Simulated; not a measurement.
Run this with the program through its Python package and show what comes out.

The script, `edit_caclf.py`:
```python
'''Keys set on an Input object, for CaClF.'''

import warnings

import dft as az
import pandas as pd
from pymatgen.core import Lattice, Structure
from pymatgen.io.ase import AseAtomsAdaptor

warnings.simplefilter('ignore', az.DeckWarning)

pmg_structure = Structure(
    Lattice([[3.894, 0.0, 0.0], [0.0, 3.894, 0.0], [0.0, 0.0, 6.818]]),
    ['Ca', 'Ca', 'Cl', 'Cl', 'F', 'F'],
    [
        [0.5, 0.0, 0.1962],
        [0.0, 0.5, 0.8038],
        [0.5, 0.0, 0.6432],
        [0.0, 0.5, 0.3568],
        [0.0, 0.0, 0.0],
        [0.5, 0.5, 0.0],
    ],
)
system = az.Crystal.from_ase(AseAtomsAdaptor.get_atoms(pmg_structure))

calc = (
    system.calculation()
    .kpoints(spacing=0.32)
    .functional('pbesol')
    .occupations('fixed')
    .eigensolver('auto', mixed_precision=False)
    .band_table()
)
typed = calc.input()
rows = []
for value in [2, 6, 12]:
    edited = typed.set(az.key.scf.n_extra_bands, value)
    report = az.Session.from_dict(edited).plan().execute().report
    rows.append((value, report['free_energy_ev'], report['n_iterations'], len(report['eigenvalues_ev'][0]) if 'eigenvalues_ev' in report else 0))
print(pd.DataFrame(rows, columns=['extra bands', 'F eV', 'iterations', 'bands listed']).round(4).to_string(index=False))
```

```console
$ python edit_caclf.py
 extra bands       F eV  iterations  bands listed
           2 -7323.5842           7            26
           6 -7323.5842           7            30
          12 -7323.5842           7            36
```

What to keep in mind:
- The settings weren't tested for convergence.
- The structure is a deposited one; some such entries were measured under pressure or heat, so a shift against it needn't be the functional's error alone.
- Timing: 21 s on 1 thread of Arm Neoverse N1, on a shared host, peak memory 0.51 GiB.

(Lines on the test bed's own set-up are left out of the output.)
